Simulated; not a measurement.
# CuPt (R-3m): optical spectrum with revPBE

Aim: the optical spectrum of CuPt with revPBE.

Everything below comes from runs of the program. Logs are shortened: lines on timing, memory, paths and dates and some standing lists are left out, and cuts for length are marked.

### Step 1. The cell of the first run

The structure is trigonal, space group R-3m (No. 166). Conventional cell: a = 2.760 Å, b = 2.760 Å, c = 12.901 Å, α = 90.00°, β = 90.00°, γ = 120.00°. Pt (site symmetry -3m) has 6 Cu at 2.68 Å and 6 Pt at 2.76 Å as nearest neighbours. Cu (site symmetry -3m) is surrounded by 6 Pt at 2.68 Å and 6 Cu at 2.76 Å.

The cell comes from a database or a generator and needn't be the stable form of this composition.

### Step 2. Optical spectrum, revPBE (volume scaled by 1.04)

File input.yaml:

```yaml
crystal:
  lattice:
    - [1.3802239866, 0.7968726902, 4.3003094872]
    - [-1.3802239866, 0.7968726902, 4.3003094872]
    - [0.0, -1.5937453804, 4.3003094872]
  atoms:
    - { symbol: Pt, position: [0.5, 0.5, 0.5] }
    - { symbol: Cu, position: [0.0, 0.0, 0.0] }
hamiltonian:
  xc: revpbe
  pseudopotentials: { kind: paw }
kpoints:
  mp_grid: { grid: [11, 11, 11] }
scf:
  occupations: { method: methfessel_paxton, width: 0.2 }
  n_extra_bands: 12
output:
  eigenvalues: true
  optics: { e_range: [0, 14], sigma: 0.1, nscf_kmesh: { grid: [15, 15, 15] } }
```

Potentials or basis: built-in PAW.

Started as:

```sh
$ dft run input.yaml --threads 2 --pin off --max-ram 5632MiB --backend cpu --events-out ev --progress --plain --runs-dir out
```

What it wrote:

```text
Warning: RAYON_NUM_THREADS=2 ignored (pool sized by the plan → 2); use --threads N
basis.fft_grid_basis auto: the FFT boxes are laid along the combinations [[1, 0, -1], [0, 1, -1], [0, 0, 1]] of the cell's own vectors, 2.760, 2.760 and 4.586 Å long. The dense box has 20×20×32 points. Along the cell's own vectors, as sized, it would have 32×32×32, 2.56 times as many. Of the 12 symmetry operations that the crystal satisfies within crystal.symmetry.tolerance (time reversal apart; of a slab, those that keep its plane) the dense box along the cell's own vectors carries 12, and the one as laid loses 8 of those. basis.fft_grid_basis: typed keeps the cell's own vectors: state it where this run's energies or levels are differenced outside the engine with another run's, or held beside a run that keeps those vectors.
scf.n_extra_bands = 12 over 19 filled bands (N_el = 37.0): the run solves 31 bands
Engine: dft, aarch64-unknown-linux-gnu
Pseudopotentials: kind: paw
Pseudopotential: Pt, paw, valence charge 18, recommended cutoff 420 eV (normal), Pt.paw
Pseudopotential: Cu, paw, valence charge 19, recommended cutoff 420 eV (normal), Cu.paw
Functional definition: revPBE
  parameter kappa = 1.245
  parameter beta = 0.06672455060314922
  exchange = pbe_x(kappa = kappa, mu = beta*pi^2/3)
  correlation = pbe_c(beta = beta)
Crystal: 2 atoms, lattice volume = 28.379 Å³
Basis set: ecut = 420 eV, 549 PW (Γ), FFT grids on a1−a3, a2−a3, a3
Bands: 31, of which v1, the nominal top of the filled ones, is band 19 counted from 1 (18 counted from 0)
Symmetry: 12 space group operations
Space group: R-3m (ITA 166), of the structure as read, at distance tolerance 3.1e-5 Å
k-points: 146 of 1331
Non-local potential: Pt, projectors of the file, l = 0: 3, l = 1: 2, l = 2: 2, l = 3: 1
Non-local potential: Cu, projectors of the file, l = 0: 3, l = 1: 2, l = 2: 3, l = 3: 1
PAW form: soft (Blöchl's): semilocal exchange-correlation on the pseudo side does not see the compensation charge
PAW frozen core: Pt, regenerated for the run's functional, and the local potential with it (the file was generated under x = pbe(κ = 0.804, μ = 0.2195149727645171), c = pbe(β = 0.06672455060314922))
PAW frozen core: Cu, regenerated for the run's functional, and the local potential with it (the file was generated under x = pbe(κ = 0.804, μ = 0.2195149727645171), c = pbe(β = 0.06672455060314922))
PAW one-centre angular grid: Pt, 590 points (default); XC on 64 Gauss nodes
PAW one-centre angular grid: Cu, 590 points (default); XC on 64 Gauss nodes
Initial density: superposition of atomic densities (neutral atoms: chi_scale 0, normalization atom), corrected by the library's trained network
Initial wavefunctions: pseudopotential atomic-orbital guess
Functional: x = revpbe(κ = 1.245, μ = 0.2195149727645171), c = pbe(β = 0.06672455060314922)
SCF iter   1: F=—  HF=-19162.028458 eV  |F-HF|=—  |Δ(HF+E_count)|=         —  Δρ=7.79e-3  dr2=8.49e-3  ethr=1.77e-3  ⟨swp⟩=4.9  Hψ=18015  notcnv=0  defer=48
preconditioner: auto → Kerker (q_TF=auto, 2.852 Å⁻¹)  [metal: Δε(μ)=0.014 eV  Ē_g=19.030 eV  σ=0.200 eV  W_gap=0.06  n_scr=14 (ndim 8)  ℏωp=31.9 eV  f_vac=0.000  D(μ)=1.30/eV (n_scr^D=14)]
SCF iter   2: F=—  HF=-19162.028248 eV  |F-HF|=—  |Δ(HF+E_count)|=   2.10e-4  S|Δr|=    0.00e0  Δρ=2.85e-3  dr2=1.19e-3  ethr=2.29e-5  ⟨swp⟩=2.4  Hψ=7423  notcnv=0  defer=52
SCF iter   3: F=—  HF=-19162.028125 eV  |F-HF|=—  |Δ(HF+E_count)|=   1.23e-4  S|Δr|=    0.00e0  Δρ=1.45e-3  dr2=4.68e-4  ethr=3.21e-6  ⟨swp⟩=1.7  Hψ=4666  notcnv=0  defer=52
SCF iter   4: F=—  HF=-19162.028064 eV  |F-HF|=—  |Δ(HF+E_count)|=   6.09e-5  S|Δr|=    0.00e0  Δρ=2.83e-4  dr2=4.74e-5  ethr=1.26e-6  ⟨swp⟩=1.0  Hψ=3798  notcnv=0  defer=52
SCF iter   5: F=—  HF=-19162.028058 eV  |F-HF|=—  |Δ(HF+E_count)|=   6.12e-6  S|Δr|=    0.00e0  Δρ=8.14e-5  dr2=3.59e-6  ethr=1.28e-7  ⟨swp⟩=1.5  Hψ=4435  notcnv=0  defer=52
SCF iter   6: F=—  HF=-19162.028064 eV  |F-HF|=—  |Δ(HF+E_count)|=   6.05e-6  S|Δr|=    0.00e0  Δρ=2.30e-5  dr2=3.33e-7  ethr=9.69e-9  ⟨swp⟩=2.0  Hψ=4981  notcnv=0  defer=52
SCF iter   7: F=—  HF=-19162.028064 eV  |F-HF|=—  |Δ(HF+E_count)|=   5.89e-8  S|Δr|=    0.00e0  Δρ=2.12e-5  dr2=1.34e-7  ethr=9.00e-10  ⟨swp⟩=2.0  Hψ=6228  notcnv=0  defer=52
SCF iter   8: F=—  HF=-19162.028064 eV  |F-HF|=—  |Δ(HF+E_count)|=   1.64e-8  S|Δr|=    0.00e0  Δρ=4.02e-6  dr2=7.85e-9  ethr=3.62e-10  ⟨swp⟩=1.0  Hψ=3802  notcnv=0  defer=52
SCF iter   9: F=—  HF=-19162.028064 eV  |F-HF|=—  |Δ(HF+E_count)|=  9.64e-10  S|Δr|=    0.00e0  Δρ=9.08e-7  dr2=2.69e-10  ethr=2.12e-11  ⟨swp⟩=1.1  Hψ=3799  notcnv=0  defer=52
SCF iter  10: F=-19162.028064 eV  HF=-19162.028064 eV  |F-HF|=3.64e-12  |Δ(HF+E_count)|=  7.28e-12  S|Δr|=    0.00e0  Δρ=1.92e-7  dr2=6.87e-12  ethr=1.00e-12  ⟨swp⟩=6.2  Hψ=18607  notcnv=0
SCF 1 converged in 10 iterations: F = -19162.028064 eV  dr2 = 6.87e-12
NSCF: frozen V_eff on 344 k-points
Optics k sum: 0 of 344 k-points
Optics k sum: 18 of 344 k-points
Optics k sum: 35 of 344 k-points
Optics k sum: 52 of 344 k-points
Optics k sum: 69 of 344 k-points
Optics k sum: 86 of 344 k-points
[... 76 lines left out ...]
Optics k sum: 327 of 344 k-points
Optics k sum: 344 of 344 k-points
SCF converged after 10 iterations
Stability not checked: this state was not tested for a lower state beside it, because cold or Methfessel-Paxton smearing, or corrected tetrahedra, fill the levels in a way that the test cannot read (fill_not_monotonic; see scf.lower_state_search)
Free energy (F): -19162.028064 eV
Harris-Foulkes:  -19162.028064 eV  (|F-HF|=3.64e-12)
Internal energy: -19162.029246 eV  (E = F + TS)
E sigma→0 (E₀):  -19162.028359 eV
Entropy (-TS):   0.001182 eV (0.591 meV/atom)
Fermi energy:    18.912826 eV
--- Per-component energies (eV) ---
  E_band       = -508.218456
  E_kinetic    = 936.764536
  E_local      = -5779.475850  (includes V_loc(G=0)·N_el)
  E_nonlocal   = 592.554566
  E_hartree    = 2452.477196
  E_xc         = -350.910167
  E_vxc        = -417.391700  (∫ρ·V_xc dr)
  E_paw        = -11133.685583  (= ΣΔE_a)
  E_vpaw       = -745.624808  (= ΣTr[D̂ρ^β])
  E_aug_tail   = 0.000504  (compensation charges beyond the density's cutoff)
  E_ewald      = -5879.697482
  E_core_change = -0.056966  (= ΣΔE_core)
  E_smearing   = 0.001182  (= −TS)
  E_closure    = 0.000000  (closes the sum)
  Σ components = -19162.028064   (vs F -19162.028064, Δ=0.00e0)
--- Band table (eV; the first three rows and the last of 146) ---
  k-point 0: bands = ["-93.0841", "-79.1481", "-50.4439", "-50.3779", "-50.3779", "-33.2831", "-33.2552", "-33.2552", "9.7544", "13.1714", "15.5988", "15.5988", "16.3965", "16.3965", "16.5896", "17.3850", "17.3850", "18.6915", "18.6915", "19.0672", "24.6833", "34.4177", "37.2292", "37.2292", "37.3952", "41.3571", "41.3571", "42.7628", "42.7628", "42.9636", "43.8374"]
  k-point 1: bands = ["-93.0839", "-79.1462", "-50.4436", "-50.3805", "-50.3786", "-33.2859", "-33.2793", "-33.2628", "10.0417", "13.3708", "15.4550", "15.7891", "16.2640", "16.4507", "16.6365", "17.2955", "17.4178", "17.6012", "18.6124", "20.4014", "24.7709", "34.6128", "35.6452", "36.8163", "37.2146", "39.6770", "40.8703", "42.0095", "43.3985", "44.5336", "45.8306"]
  k-point 2: bands = ["-93.0833", "-79.1412", "-50.4428", "-50.3873", "-50.3804", "-33.3675", "-33.2829", "-33.2691", "10.8495", "13.8700", "15.1696", "15.7881", "16.2588", "16.6313", "16.7106", "16.7870", "17.2118", "17.5559", "18.3998", "21.8543", "25.1959", "31.9564", "35.5148", "35.9155", "36.6422", "37.7764", "39.4913", "41.9476", "44.8362", "45.2347", "45.3520"]
  k-point 145: bands = ["-93.0839", "-79.1463", "-50.4433", "-50.3805", "-50.3786", "-33.2859", "-33.2812", "-33.2629", "11.3832", "13.0444", "15.4011", "15.5943", "16.0699", "16.3866", "16.7528", "16.8246", "17.1350", "17.2486", "18.0646", "18.2745", "31.6446", "34.0399", "35.0229", "36.6826", "37.2457", "39.1742", "40.8349", "42.0646", "42.3361", "42.9292", "44.1124"]
```

Run time: 4.8 min. Hardware: 2 threads of Arm Neoverse V2, shared host; peak memory 1.7 GiB.

Results:

* Free energy: -19162.0281 eV
* Band gap on the k mesh: none (metal or under the smearing width)

Levels at points of the mesh, in eV from the Fermi level:
```tsv
k point	band 17	band 18	band 19	band 20	band 21	band 22
(0.00, 0.00, 0.00)	-1.53	-0.22	-0.22	0.15	5.77	15.50
```

Dielectric function (mean over the directions given):
| energy (eV) | real part | imaginary part |
| --- | --- | --- |
| 0.50 | -134.06 | 77.39 |
| 0.80 | -60.73 | 46.65 |
| 1.10 | -36.29 | 31.74 |
| 1.50 | -17.61 | 20.89 |
| 1.80 | -12.38 | 19.02 |
| 2.20 | -9.38 | 15.28 |
| 2.50 | -7.61 | 12.95 |
| 2.90 | -5.85 | 10.60 |
| 3.20 | -4.81 | 9.35 |
| 3.60 | -3.87 | 7.89 |
| 3.90 | -3.18 | 6.89 |
| 4.30 | -2.13 | 5.83 |
| 4.60 | -1.45 | 5.39 |
| 5.00 | -0.54 | 4.96 |
| 5.30 | 0.23 | 4.64 |
| 5.60 | 0.75 | 5.71 |
| 6.00 | 0.34 | 5.62 |
| 6.30 | 0.01 | 6.01 |
| 6.70 | -0.32 | 5.21 |
| 7.00 | -0.44 | 5.08 |
| 7.40 | -0.58 | 4.75 |
| 7.70 | -0.86 | 4.58 |
| 8.10 | -0.62 | 3.88 |
| 8.40 | -0.62 | 3.68 |
| 8.80 | -0.35 | 3.29 |
| 9.10 | -0.21 | 3.13 |
| 9.50 | -0.07 | 3.21 |
| 9.80 | -0.14 | 3.10 |
| 10.10 | -0.17 | 2.87 |
| 10.50 | 0.05 | 2.66 |
| 10.80 | 0.24 | 2.61 |
| 11.20 | 0.33 | 2.68 |
| 11.50 | 0.40 | 2.69 |
| 11.90 | 0.34 | 2.79 |
| 12.20 | 0.28 | 2.75 |
| 12.60 | 0.23 | 2.74 |
| 12.90 | 0.21 | 2.73 |
| 13.30 | 0.02 | 2.74 |
| 13.60 | -0.18 | 2.61 |
| 14.00 | -0.16 | 2.34 |

Caveat: spectra need much finer meshes, so this one isn't converged; independent-particle spectra lack excitons; the intraband (Drude) part of a metal's response may be missing. Spin-orbit coupling is left out, which matters for the levels of Pt.
